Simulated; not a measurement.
# FeB: the cost of one run

Program: an electronic-structure code. Level of theory: DFT, LDA, PAW with the program's default frozen-core files, scalar-relativistic. These are calculated values, not measurements.

1 further run of the same task is left out (it didn't finish).

### Step 1. Starting point

Symmetry: Cmcm, No. 63, orthorhombic system. Conventional cell: a = 2.905 Å, b = 7.584 Å, c = 2.921 Å, α = 90.00°, β = 90.00°, γ = 90.00°. Fe (site symmetry m2m) has 7 B at 2.15 to 2.18 Å as nearest neighbours. B (site symmetry m2m) has 2 B at 1.78 Å and 7 Fe at 2.15 to 2.18 Å as nearest neighbours.

Structure file:

```
CELL_PARAMETERS angstrom
1.45245 -3.79190 0.00000
1.45245 3.79190 0.00000
0.00000 0.00000 2.92077
ATOMIC_POSITIONS crystal
Fe 0.85423 0.14577 0.75000
Fe 0.14577 0.85423 0.25000
B 0.56661 0.43339 0.75000
B 0.43339 0.56661 0.25000
```

Atoms are numbered in the order of the input: Fe1, Fe2, B3, B4.

### Step 2. Free moments from the typed start, PAW

Input file input.yaml:

```yaml
crystal:
  lattice:
    - [1.45245122, -3.79189529, 0.0]
    - [1.45245122, 3.79189529, 0.0]
    - [0.0, 0.0, 2.92077102]
  atoms:
    - { symbol: Fe, position: [0.85423014, 0.14576986, 0.75], spin: 3.0 }
    - { symbol: Fe, position: [0.14576986, 0.85423014, 0.25], spin: 3.0 }
    - { symbol: B, position: [0.56660974, 0.43339026, 0.75] }
    - { symbol: B, position: [0.43339026, 0.56660974, 0.25] }
magnetization:
  spin_polarized: true
kpoints:
  mp_grid: { grid: [10, 10, 10] }
scf:
  occupations: { method: fermi_dirac, width: 0.05 }
  lower_state_search: "off"
hamiltonian:
  xc: lda
  pseudopotentials: { kind: paw }
output:
  forces: true
  stress: true
  eigenvalues: true
```

Run with:

```
$ dft run input.yaml --threads 2 --pin off --max-ram 6144MiB --backend cpu --events-out ev --progress --plain --runs-dir out
```

**Question.** How long does this run take on 2 threads of Intel Xeon Platinum 8259CL at 2.50GHz (Skylake/Cascade Lake), shared host, and how much memory does it need?

About 19 s, with a peak of 0.51 GiB.
